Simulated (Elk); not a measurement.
SnSe, 2 atoms in the cell. It takes space group Fm-3m (No. 225, cubic). The conventional cell has a = 6.020 Å, b = 6.020 Å, c = 6.020 Å, α = 90.00°, β = 90.00°, γ = 90.00°. Around Sn (site symmetry m-3m) lie 6 Se at 3.01 Å. Se (site symmetry m-3m) is surrounded by 6 Sn at 3.01 Å. Measurements of this composition are mostly on another form, of space group No. 62.

```yaml
Program: Elk 11.2.3 (patched build)
Task: band structure
Functional: TB-mBJ
Potentials_or_basis: LAPW
rgkmax: 8.5
k_mesh: 8 × 8 × 8
Occupations: fermi-dirac, width 0.01 eV
Spin: spin-orbit coupling, no magnetisation
Band_path: G-X-W-K-G-L-U-W-L-K
tasks: "[0, 21]"
Muffin-tin_radii: Se 2.4, Sn 2.6 bohr
nxoapwlo: 1
gmaxvr: 14
lmaxapw: 9
lmaxo: 8
nrmtscf: 1.5
nempty: 12
epsengy: 1e-05
maxscl: 80
spinorb: yes
cmagz: yes
metagga: yes
```

Potentials or basis: LAPW.

Run with:

```sh
$ OMP_NUM_THREADS=4 elk
```

Hardware: 4 threads of Intel(R) Xeon(R) 6975P-C (Granite Rapids), with other jobs on the host.

Task: Estimate the wall time of this run.

Result: Run time: 9.1 min on 4 threads of Intel(R) Xeon(R) 6975P-C (Granite Rapids), on a shared host, peak memory 0.76 GiB. Counts: scf iterations 43, k points 29, basis 296.
